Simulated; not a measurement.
**BaAg2SnS4: settings compared**

input.yaml:

```yaml
crystal:
  lattice:
    - [-3.55675, 4.050812, 3.420509]
    - [3.55675, -4.050812, 3.420509]
    - [3.55675, 4.050812, -3.420509]
  atoms:
    - { symbol: Ba, position: [0.0, 0.0, 0.0] }
    - { symbol: Sn, position: [0.5, 0.0, 0.5] }
    - { symbol: Ag, position: [0.2041, 0.5, 0.7041] }
    - { symbol: Ag, position: [0.7959, 0.5, 0.2959] }
    - { symbol: S, position: [0.5335, 0.3959, 0.5262] }
    - { symbol: S, position: [0.8697, 0.0073, 0.4738] }
    - { symbol: S, position: [0.4665, 0.9927, 0.8624] }
    - { symbol: S, position: [0.1303, 0.6041, 0.1376] }
  symmetry: { tolerance: 0.0003 }
kpoints:
  mp_grid: { grid: [4, 4, 4], shift: [0, 0, 0] }
magnetization:
  spin_polarized: false
scf:
  occupations: { method: cold, width: 0.0123 }
hamiltonian:
  pseudopotentials: { kind: paw }
  xc: r2scan
basis:
  ecutwfc: 500
output:
  forces: true
  stress: true
  eigenvalues: true
  write_density: true
  write_potential: true
  elf: true
  volumetric_format: npy
relax:
  max_steps: 40
  cell: {}
```

The command:

```bash
dft run input.yaml --threads 1 --pin off --max-ram 2560MiB --backend cpu --events-out ev --progress --plain --runs-dir out
```

Origin of the cell: a database entry, scaled a little.

Output of this run (shortened):

```
SCF iter   1: F=—  HF=-30841.600122 eV  Δρ=7.28e-3  dr2=9.92e-2  dr2_τ=3.78e-2
SCF iter   2: F=—  HF=-30841.657769 eV  S|Δr|=    0.00e0  Δρ=3.57e-3  dr2=1.54e-2  dr2_τ=1.93e-3  defer=60
SCF iter   3: F=—  HF=-30841.656944 eV  S|Δr|=    0.00e0  Δρ=1.42e-3  dr2=3.33e-3  dr2_τ=1.22e-4  defer=60
SCF iter   4: F=—  HF=-30841.656836 eV  S|Δr|=    0.00e0  Δρ=2.26e-4  dr2=9.97e-5  dr2_τ=5.24e-6  defer=60
SCF iter   5: F=—  HF=-30841.656788 eV  S|Δr|=    0.00e0  Δρ=5.64e-5  dr2=8.31e-6  dr2_τ=5.27e-7  defer=60
SCF iter   6: F=—  HF=-30841.656790 eV  S|Δr|=    0.00e0  Δρ=1.45e-5  dr2=4.56e-7  dr2_τ=3.37e-8  defer=60
SCF iter   7: F=-30841.656790 eV  HF=-30841.656790 eV  S|Δr|=    0.00e0  Δρ=3.96e-6  dr2=4.33e-8  dr2_τ=2.13e-9
relax step   1: F+E_penalty+E_count = -30841.656790 eV  Δ(F+E_penalty+E_count) = +0.000e0 eV  max|allowed force component| = 1.463e-1 eV/Å  Δτ_max = 0.0000 Å  P = +1.503 GPa  Ω = 197.127 Å³ […]
relax step   2: F+E_penalty+E_count = -30841.684318 eV  Δ(F+E_penalty+E_count) = -2.753e-2 eV  max|allowed force component| = 7.995e-2 eV/Å  Δτ_max = 0.0341 Å  P = -0.252 GPa  Ω = 202.696 Å³ […]
relax step   3: F+E_penalty+E_count = -30841.691806 eV  Δ(F+E_penalty+E_count) = -7.487e-3 eV  max|allowed force component| = 7.465e-2 eV/Å  Δτ_max = 0.0713 Å  P = -0.129 GPa  Ω = 202.104 Å³ […]
relax step   4: F+E_penalty+E_count = -30841.695522 eV  Δ(F+E_penalty+E_count) = -3.716e-3 eV  max|allowed force component| = 4.304e-2 eV/Å  Δτ_max = 0.0435 Å  P = -0.002 GPa  Ω = 202.255 Å³ […]
relax step   5: F+E_penalty+E_count = -30841.697834 eV  Δ(F+E_penalty+E_count) = -2.312e-3 eV  max|allowed force component| = 6.800e-3 eV/Å  Δτ_max = 0.0151 Å  P = +0.080 GPa  Ω = 202.653 Å³ […]
relax step   6: F+E_penalty+E_count = -30841.698319 eV  Δ(F+E_penalty+E_count) = -4.855e-4 eV  max|allowed force component| = 6.292e-3 eV/Å  Δτ_max = 0.0096 Å  P = -0.014 GPa  Ω = 203.208 Å³ […]
relax step   7: F+E_penalty+E_count = -30841.699370 eV  Δ(F+E_penalty+E_count) = -1.051e-3 eV  max|allowed force component| = 6.328e-3 eV/Å  Δτ_max = 0.0000 Å  P = -0.011 GPa  Ω = 203.208 Å³  stress off target by 3.68e-2 GPa […]
SCF 7 converged in 7 iterations: F = -30841.699370 eV  dr2 = 3.59e-12
basis re-selected at this cell: Δ(F+E_penalty+E_count) = -1.051e-3 eV, ΔP = +0.003 GPa vs the last step (what re-selecting the basis moved, of the pressure what is left beyond the Pulay corre […]
SCF converged after 7 iterations
Stability not checked: this state was not tested for a lower state beside it, because cold or Methfessel-Paxton smearing, or corrected tetrahedra, fill the levels in a way that the test cannot read (fill_not_monotonic; […]
Free energy (F): -30841.699370 eV
Harris-Foulkes:  -30841.699370 eV  (|F-HF|=7.28e-12)
Internal energy: -30841.699370 eV  (E = F + TS)
E sigma→0 (E₀):  -30841.699370 eV
Fermi energy:    8.606898 eV
--- Per-component energies (eV) ---
  E_band       = -999.308496
  E_kinetic    = 1837.606857
  E_local      = -9303.363266  (includes V_loc(G=0)·N_el)
  E_nonlocal   = 303.761894
  E_hartree    = 4266.431671
  E_xc         = -1252.655869
  E_vxc        = -1151.922452  (∫ρ·V_xc dr)
  E_paw        = -19702.348550  (= ΣΔE_a)
  E_vpaw       = -1287.503819  (= ΣTr[D̂ρ^β])
  E_aug_tail   = 0.000125  (compensation charges beyond the density's cutoff)
  E_vtau       = 69.248832  (kinetic-family band-sum trace: ∫τ·v_τ [+ j·A + Jᵃ·Aᵃ] dr)
  E_ewald      = -6990.480279
  E_core_change = -0.651953  (= ΣΔE_core)
  E_smearing   = -0.000000  (= −TS)
  Σ components = -30841.699370   (vs F -30841.699370, Δ=0.00e0)
--- Forces (eV/Å), atoms counted from 1 ---
  atom   1  Ba     0.000000     0.000000     0.000000
  atom   2  Sn     0.000000     0.000000    -0.000000
  atom   3  Ag     0.000000     0.001694     0.000000
  atom   4  Ag    -0.000000    -0.001694     0.000000
  atom   5  S     -0.000310     0.006328     0.004954
  atom   6  S      0.000310    -0.006328     0.004954
  atom   7  S     -0.000310    -0.006328    -0.004954
  atom   8  S      0.000310     0.006328    -0.004954
  max |Σ_I F_I| component: 1.04e-17 eV/Å
--- Stress (GPa, compression-positive) ---
       -0.019968       0.000000       0.000000
        0.000000       0.024367      -0.000000
        0.000000      -0.000000      -0.036819
  P = ⅓ Tr σ = -0.0108 GPa (-0.108 kbar)
--- Relaxed structure (6 steps of the walk, 6 accepted, 1 SCFs on fresh bases) ---
  F+E_penalty+E_count = -30841.699370 eV   max|allowed force component| = 6.328e-3 eV/Å   (the final SCF, on the basis selected at the relaxed cell)
  cell:  # Å, volume = 203.2085 Å³
    - [-3.618549, 4.092098, 3.430847]
    - [3.618549, -4.092098, 3.430847]
    - [3.618549, 4.092098, -3.430847]
  atoms:
    - { symbol: Ba, position: [0.0, 0.0, 0.0] }
    - { symbol: Sn, position: [0.5, 4.099e-19, 0.5] }
    - { symbol: Ag, position: [0.185726, 0.500000, 0.685726] }
    - { symbol: Ag, position: [0.814274, 0.500000, 0.314274] }
    - { symbol: S, position: [0.532777, 0.394102, 0.520990] }
    - { symbol: S, position: [0.873112, 0.011787, 0.479010] }
    - { symbol: S, position: [0.467223, 0.988213, 0.861325] }
    - { symbol: S, position: [0.126888, 0.605898, 0.138675] }
```

The same input was run again with these changes:

1. `basis.ecutwfc` 500 → "450 eV"
2. `scf.mixing.algorithm` default → msr1; `scf.mixing.beta` default → 0.5; `basis.ecutwfc` 500 → "600 eV"
3. `relax.max_displacement` default → 5.0; `scf.max_iter` default → 100

| run | end | SCF iterations | volume (Å³/atom) | max force component (eV/Å) | moment (μB) | ΔE(σ→0) (meV/atom) |
| --- | --- | --- | --- | --- | --- | --- |
| base | converged | 45 | 25.40 | 0.006 | – | 0 |
| 1 | converged | 45 | 25.40 | 0.006 | – | 0.90 |
| 2 | converged | 44 | 25.40 | 0.006 | – | -0.60 |
| 3 | converged | 49 | 25.40 | 0.001 | – | -0.01 |

Energies are compared only where functional, datasets, charge and starting cell are the same.

Caveats of the base run: the relaxation held the start's symmetry, so the end may be a saddle point.

Run 1: the cutoff lies below the datasets' advice.

Time of the base run: 2.1 min on 1 thread of Intel(R) Xeon(R) 6975P-C (Granite Rapids), on a shared host, peak memory 1.1 GiB, from the program's own first density.
